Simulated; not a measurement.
TlF, DFT, PBE, all-electron LAPW, scalar-relativistic, run on 1 thread of Intel(R) Xeon(R) 6975P-C (Granite Rapids) on a shared host.

The geometry is COD entry 1542071, unchecked; take it as a test cell. The listed cell was then made from it by scaling, straining or moving an atom.

Command: `dft run input.yaml --threads 1 --pin off --max-ram 2048MiB --backend cpu --events-out ev --progress --plain --runs-dir out`

```yaml
crystal:
  lattice:
    - [-1.8473370339, 1.8473370339, 2.9956154766]
    - [1.8473370339, -1.8473370339, 2.9956154766]
    - [1.8473370339, 1.8473370339, -2.9956154766]
  atoms:
    - { symbol: Tl, position: [0.0, 0.0, 0.0] }
    - { symbol: F, position: [0.5, 0.5, 0.0] }
kpoints:
  mp_grid: { grid: [10, 10, 10] }
scf:
  occupations: { method: fermi_dirac, width: 0.02 }
hamiltonian:
  xc: pbe
  pseudopotentials: { kind: all_electron, lapw: { basis_error: 0.00025 } }
output:
  forces: true
  stress: true
  eigenvalues: true
```

(1) How large is the problem that the program sets up?

(2) About how long does it take?

(3) And the same cell and mesh by frozen-core PAW, asked for forces, stress, eigenvalues, efg, write_density, write_potential, elf, on the same hardware?

(4) And the same cell and mesh by all-electron PAW (datasets made for this crystal), asked for forces, stress, eigenvalues, efg, on the same hardware?

Results:

(1) 102 irreducible k-points, 469 plane waves at Γ, 32 bands.

(2) 19 s of wall time for 8 SCF iterations. Times on shared machines scatter by tens of per cent.

(3) 3.3 s.

(4) 7.1 s.
